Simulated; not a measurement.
# Infrared modes and screening in SiO2 (Imma)

Perturbation theory with PBEsol in a plane-wave code on the PBEsol cell, ground state and force constants on a 4×4×4 mesh. (Simulation; spin polarisation is off.)

Space group Imma (No. 74), orthorhombic; a = 5.263 Å, b = 9.596 Å, c = 8.911 Å in the conventional setting, 18.75 Å³ an atom. Si is surrounded by 4 O at 1.60–1.62 Å; O is surrounded by 2 Si at 1.62 Å; O is surrounded by 2 Si at 1.60 Å.

```yaml
crystal:
  lattice:
    - [-2.63173, 4.79825, 4.45533]
    - [2.63173, -4.79825, 4.45533]
    - [2.63173, 4.79825, -4.45533]
  atoms:
    - { symbol: Si, position: [0.92989, 0.84493, 0.08495] }
    - { symbol: Si, position: [0.74002, 0.15507, 0.58495] }
    - { symbol: Si, position: [0.07011, 0.15507, 0.91505] }
    - { symbol: Si, position: [0.25998, 0.84493, 0.41505] }
    - { symbol: O, position: [0.13213, 0.88213, 0.25000] }
    - { symbol: O, position: [0.86787, 0.11787, 0.75000] }
    - { symbol: O, position: [0.79272, 0.50000, 0.79272] }
    - { symbol: O, position: [0.20728, 0.00000, 0.70728] }
    - { symbol: O, position: [0.20728, 0.50000, 0.20728] }
    - { symbol: O, position: [0.79272, 0.00000, 0.29272] }
    - { symbol: O, position: [0.00000, 0.00000, 0.00000] }
    - { symbol: O, position: [0.50000, 0.00000, 0.50000] }
```

Optical modes without the longitudinal term (negative means imaginary):
```json
{"ω (cm⁻¹)": "-63", "degeneracy": "1", "IR intensity, summed over the level ((D/Å)²/amu)": "0.01"}
{"ω (cm⁻¹)": "44", "degeneracy": "1", "IR intensity, summed over the level ((D/Å)²/amu)": "0.00"}
{"ω (cm⁻¹)": "55", "degeneracy": "1", "IR intensity, summed over the level ((D/Å)²/amu)": "0.00"}
{"ω (cm⁻¹)": "137", "degeneracy": "1", "IR intensity, summed over the level ((D/Å)²/amu)": "0.00"}
{"ω (cm⁻¹)": "223", "degeneracy": "1", "IR intensity, summed over the level ((D/Å)²/amu)": "0.00"}
{"ω (cm⁻¹)": "262", "degeneracy": "1", "IR intensity, summed over the level ((D/Å)²/amu)": "0.16"}
{"ω (cm⁻¹)": "264", "degeneracy": "1", "IR intensity, summed over the level ((D/Å)²/amu)": "0.16"}
{"ω (cm⁻¹)": "267", "degeneracy": "1", "IR intensity, summed over the level ((D/Å)²/amu)": "0.00"}
{"ω (cm⁻¹)": "272", "degeneracy": "1", "IR intensity, summed over the level ((D/Å)²/amu)": "0.00"}
{"ω (cm⁻¹)": "308", "degeneracy": "1", "IR intensity, summed over the level ((D/Å)²/amu)": "0.00"}
{"ω (cm⁻¹)": "323", "degeneracy": "1", "IR intensity, summed over the level ((D/Å)²/amu)": "0.00"}
{"ω (cm⁻¹)": "326", "degeneracy": "1", "IR intensity, summed over the level ((D/Å)²/amu)": "0.17"}
{"ω (cm⁻¹)": "365", "degeneracy": "1", "IR intensity, summed over the level ((D/Å)²/amu)": "0.00"}
{"ω (cm⁻¹)": "380", "degeneracy": "1", "IR intensity, summed over the level ((D/Å)²/amu)": "9.72"}
{"ω (cm⁻¹)": "405", "degeneracy": "1", "IR intensity, summed over the level ((D/Å)²/amu)": "17.30"}
{"ω (cm⁻¹)": "407", "degeneracy": "1", "IR intensity, summed over the level ((D/Å)²/amu)": "13.95"}
{"ω (cm⁻¹)": "414", "degeneracy": "1", "IR intensity, summed over the level ((D/Å)²/amu)": "0.00"}
{"ω (cm⁻¹)": "437", "degeneracy": "1", "IR intensity, summed over the level ((D/Å)²/amu)": "0.00"}
{"ω (cm⁻¹)": "599", "degeneracy": "1", "IR intensity, summed over the level ((D/Å)²/amu)": "6.74"}
{"ω (cm⁻¹)": "649", "degeneracy": "1", "IR intensity, summed over the level ((D/Å)²/amu)": "0.00"}
{"ω (cm⁻¹)": "662", "degeneracy": "1", "IR intensity, summed over the level ((D/Å)²/amu)": "1.39"}
{"ω (cm⁻¹)": "762", "degeneracy": "1", "IR intensity, summed over the level ((D/Å)²/amu)": "0.00"}
{"ω (cm⁻¹)": "767", "degeneracy": "1", "IR intensity, summed over the level ((D/Å)²/amu)": "0.00"}
{"ω (cm⁻¹)": "767", "degeneracy": "1", "IR intensity, summed over the level ((D/Å)²/amu)": "0.00"}
{"ω (cm⁻¹)": "777", "degeneracy": "1", "IR intensity, summed over the level ((D/Å)²/amu)": "0.00"}
{"ω (cm⁻¹)": "1069", "degeneracy": "1", "IR intensity, summed over the level ((D/Å)²/amu)": "0.00"}
{"ω (cm⁻¹)": "1071", "degeneracy": "1", "IR intensity, summed over the level ((D/Å)²/amu)": "65.42"}
{"ω (cm⁻¹)": "1080", "degeneracy": "1", "IR intensity, summed over the level ((D/Å)²/amu)": "0.00"}
{"ω (cm⁻¹)": "1090", "degeneracy": "1", "IR intensity, summed over the level ((D/Å)²/amu)": "58.58"}
{"ω (cm⁻¹)": "1097", "degeneracy": "1", "IR intensity, summed over the level ((D/Å)²/amu)": "61.94"}
{"ω (cm⁻¹)": "1177", "degeneracy": "1", "IR intensity, summed over the level ((D/Å)²/amu)": "0.00"}
{"ω (cm⁻¹)": "1201", "degeneracy": "1", "IR intensity, summed over the level ((D/Å)²/amu)": "3.76"}
{"ω (cm⁻¹)": "1232", "degeneracy": "1", "IR intensity, summed over the level ((D/Å)²/amu)": "0.00"}
```

One optical level at Γ is imaginary (63i cm⁻¹, printed negative), so this structure is unstable at this level. Of the real levels 12 are infrared active, the strongest at 1071 cm⁻¹.

ε∞: 2.00, 1.94 and 1.97 along x, y and z. Born charges, averaged over directions: Si +3.32, O -1.74 to -1.61 e. The program notes that the ground state's band table doesn't vouch for all the bands that the response reads.

For comparison, on the r2SCAN cell the mean ε∞ is 1.89 with r2SCAN (ground state on 6×6×6; least gap 6.17 eV in its run on 6×6×6 and the special points).

Run times: 7 timed runs behind this took 6.2 s to 2.6 min of wall time each (median 30 s), on one NVIDIA H100 GPU, with 2 threads of AMD EPYC 7R13 (Zen 3). Of these: r2SCAN single point (12 atoms), 6.2 s; PBE band structure (12 atoms), 14 s; PBEsol relaxation (12 atoms), 22 s; PBE relaxation (12 atoms), 30 s; r2SCAN relaxation (12 atoms), 32 s; PBEsol phonon run, 60 s. This isn't a like-for-like benchmark. The hosts were shared, and the program was a development build.
